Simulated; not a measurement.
The system is Mg.

```
Mg
1.0
     3.20930    0.00000    0.00000
    -1.60465    2.77934    0.00000
     0.00000    0.00000    5.21030
Mg
2
Direct
  0.66667 0.33333 0.75000
  0.33333 0.66667 0.25000
```

Base run:

| Property | Result |
| --- | --- |
| Program | unnamed code |
| Functional | LDA |
| Potentials or basis | all-electron LAPW, scalar-relativistic |
| Cutoff | 104 eV (chosen from the basis error) |
| Basis error allowed | 0.001 eV/atom |
| k mesh | 10 × 10 × 5 |
| Occupations | fermi-dirac, width 0.05 eV |
| Spin | no spin polarisation |

Its results: pressure -2.4 GPa.

Q: After a change of settings the same cell gave: pressure 0.7 GPa. Which change was it?
A. functional from LDA to RPBE
B. functional from LDA to r2SCAN; occupations from fermi-dirac, width 0.05 eV to tetrahedron
C. functional from LDA to PBEsol; occupations from fermi-dirac, width 0.05 eV to gaussian, width 0.1 eV

A: A.

RPBE binds less tightly than LDA, so the same cell stands under more pressure.

Runs at the PBE level aren't shown here.

Time and hardware: 4 timed runs behind this (inputs of 2 atoms) needed 5.7 to 9.7 s of wall time each, on one thread of Intel Xeon at 2.5 GHz (Skylake/Cascade Lake). For example: PBEsol single point, 5.7 s; LDA band structure, 9.7 s. Each time covers all that its run computed. The hosts were shared, and the program was a development build.
